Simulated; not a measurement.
**SrFeO3: band structure with r2SCAN**

The system is SrFeO3.

```
Sr Fe O
1.0
     3.82881    0.00000    0.00000
     0.00000    3.82881    0.00000
     0.00000    0.00000    3.82881
Sr Fe O
1 1 3
Cartesian
  0.0000 0.0000 0.0000
  1.9144 1.9144 1.9144
  1.9144 1.9144 0.0000
  1.9144 0.0000 1.9144
  0.0000 1.9144 1.9144
```

The cell is a database's computed one.

```
Program             : unnamed code
Task                : band structure
Functional          : r2SCAN
Potentials or basis : all-electron LAPW, scalar-relativistic
Cutoff              : 416 eV (chosen from the basis error)
Basis error allowed : 0.002 eV/atom
k mesh              : 7 × 7 × 7
Occupations         : fermi-dirac, width 0.05 eV
Spin                : collinear spin, ferromagnetic start
Starting moments    : [0.0, 3.0, 0.0, 0.0, 0.0] μB
```

The pressure is -0.2 GPa, the band gap along the path is none (metal or under the smearing width) and the net moment is 3.91 μB per cell. The absolute moment is 4.03 μB per cell. The site moments are Sr +0.00; Fe +3.37; O +0.14 μB.

Levels at the corners of the path, in eV from the Fermi level:
Spin up:
```tsv
point	band 33	band 34	band 35	band 36	band 37	band 38	band 39	band 40
Γ	-2.24	-2.24	-1.38	-1.38	-1.38	5.58	5.58	6.85
X	-1.91	-1.91	-1.51	-1.51	-0.05	7.54	7.87	8.52
M	-1.88	-1.88	-1.78	-1.09	2.34	8.39	8.54	10.00
Γ	-2.24	-2.24	-1.38	-1.38	-1.38	5.58	5.58	6.85
R	-1.01	-1.01	-1.01	2.35	2.35	7.28	7.28	7.28
X	-1.91	-1.91	-1.51	-1.51	-0.05	7.54	7.87	8.52
```
Spin down:
| point | band 28 | band 29 | band 30 | band 31 | band 32 | band 33 | band 34 | band 35 | band 36 | band 37 |
| --- | --- | --- | --- | --- | --- | --- | --- | --- | --- | --- |
| Γ | -1.75 | -1.75 | -1.08 | -1.08 | -1.08 | -0.09 | -0.09 | -0.09 | 0.92 | 0.92 |
| X | -3.09 | -3.09 | -2.60 | -1.61 | -1.61 | -0.02 | 0.93 | 1.56 | 1.56 | 2.99 |
| M | -3.60 | -3.60 | -2.15 | -2.15 | -0.56 | 1.50 | 1.50 | 1.70 | 1.80 | 4.92 |
| Γ | -1.75 | -1.75 | -1.08 | -1.08 | -1.08 | -0.09 | -0.09 | -0.09 | 0.92 | 0.92 |
| R | -4.43 | -4.43 | -0.46 | -0.46 | -0.46 | 1.91 | 1.91 | 1.91 | 4.93 | 4.93 |
| X | -3.09 | -3.09 | -2.60 | -1.61 | -1.61 | -0.02 | 0.93 | 1.56 | 1.56 | 2.99 |

It took 32 s on 4 threads of Arm Neoverse V2, on a shared host, peak memory 0.79 GiB.

Caveat: a cell with one magnetic atom can't hold antiferromagnetic order, which such compounds often take; semilocal functionals often make such compounds metallic where correlation or magnetic order opens a gap, which also shifts bond lengths.
